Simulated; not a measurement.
GaSe (started from an entry of an open crystallographic database), relaxed with r2SCAN+rVV10: the symmetry is P-6m2 (No. 187, hexagonal); conventional cell a = 3.755 Å, c = 16.068 Å, 24.53 Å³ an atom. Ga has 1 Ga at 2.43 Å and 3 Se at 2.46 Å; Se has 3 Ga at 2.46 Å. The primitive cell holds 8 atoms in 196.25 Å³. Calculated for a static, non-magnetic cell.

Computed values: PBE gives a gap of 0.96 eV and PBE0 (25 % exact exchange) 2.47 eV; one over PBE's mean ε∞ is 0.132. HSE06 (6×6×2) gives a least gap of 1.85 eV, direct.

(1) What is the density?

(2) Taking the gap as linear in the share of unscreened exchange, estimate the gap of the hybrid whose share is 1/ε∞.

(3) At what wavelength does absorption set in by HSE06, excitons left aside?

Results:

(1) The cell holds 4 Ga, 4 Se: M = 4×69.723 + 4×78.971 = 594.78 u in V = 196.25 Å³. ρ = 1.66054 × M/V = 1.66054 × 594.78/196.25 = 5.033 g/cm³, for the static r2SCAN+rVV10 lattice.

(2) The slope is (2.47 − 0.96)/0.25 = 6.04 eV per unit share, so E_g ≈ 0.96 + 6.04 × 0.132 = 1.76 eV. The run with that share gives 1.73 eV (6×6×2 mesh), -0.03 eV from the straight line.

(3) λ = 1239.84 eV nm/E: 670 nm for the least gap. The direct edge lies in the visible range.

Spin-orbit coupling is left out.

The meshes of the hybrids are coarse, so their gaps aren't converged to the digits shown.

Run times: 8 timed runs behind this (inputs of 8 atoms) took 6.5 s to 2.8 min of wall time each (median 73 s), on 8 threads of Intel Xeon Platinum 8488C (Sapphire Rapids). Of these: PBE band structure, 9 s; r2SCAN+rVV10 relaxation, 54 s; HSE06 single point, 1.8 min; PBE0 single point, 1.8 min. Each time covers all that its run computed. The hosts were shared, so the times are rough. The program was a development build.
